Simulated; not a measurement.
Set up this calculation, as the native input.

```
Task                : single point
Functional          : PBE
Potentials or basis : all-electron LAPW, scalar-relativistic
Cutoff              : 226 eV (chosen from the basis error)
Basis error allowed : 0.001 eV/atom
k mesh              : 8 × 8 × 8
Occupations         : gaussian, width 0.02 eV
Spin                : no spin polarisation
```

The system is MgSe.

```xyz
2
Lattice="0.0000 2.9689 2.9689 2.9689 0.0000 2.9689 2.9689 2.9689 0.0000" Properties=species:S:1:pos:R:3 pbc="T T T"
Se    4.4534    4.4534    4.4534
Mg    0.0000    0.0000    0.0000
```

The cell comes from a database or a generator and needn't be the stable form of this composition.

The input as run:

input.yaml

```yaml
crystal:
  lattice:
    - [0.0, 2.9689276942, 2.9689276942]
    - [2.9689276942, 0.0, 2.9689276942]
    - [2.9689276942, 2.9689276942, 0.0]
  atoms:
    - { symbol: Se, position: [0.75, 0.75, 0.75] }
    - { symbol: Mg, position: [0.0, 0.0, 0.0] }
kpoints:
  mp_grid: { grid: [8, 8, 8] }
scf:
  occupations: { method: gaussian, width: 0.02 }
hamiltonian:
  xc: pbe
  pseudopotentials: { kind: all_electron, lapw: { basis_error: 0.001 } }
output:
  forces: true
  stress: true
  eigenvalues: true
```

Potentials or basis: all-electron LAPW, scalar-relativistic.

Run with:

```sh
$ dft run input.yaml --threads 1 --pin off --max-ram 3072MiB --backend cpu --events-out ev --progress --plain --runs-dir out
```

Results of the run:

| Item | Value |
| --- | --- |
| Pressure | 1.4 GPa |
| Band gap on the k mesh | 2.66 eV, direct |

Wall time 8.2 s on 1 thread of Intel(R) Xeon(R) Processor @ 2.70GHz, with other jobs on the host, peak memory 0.28 GiB.
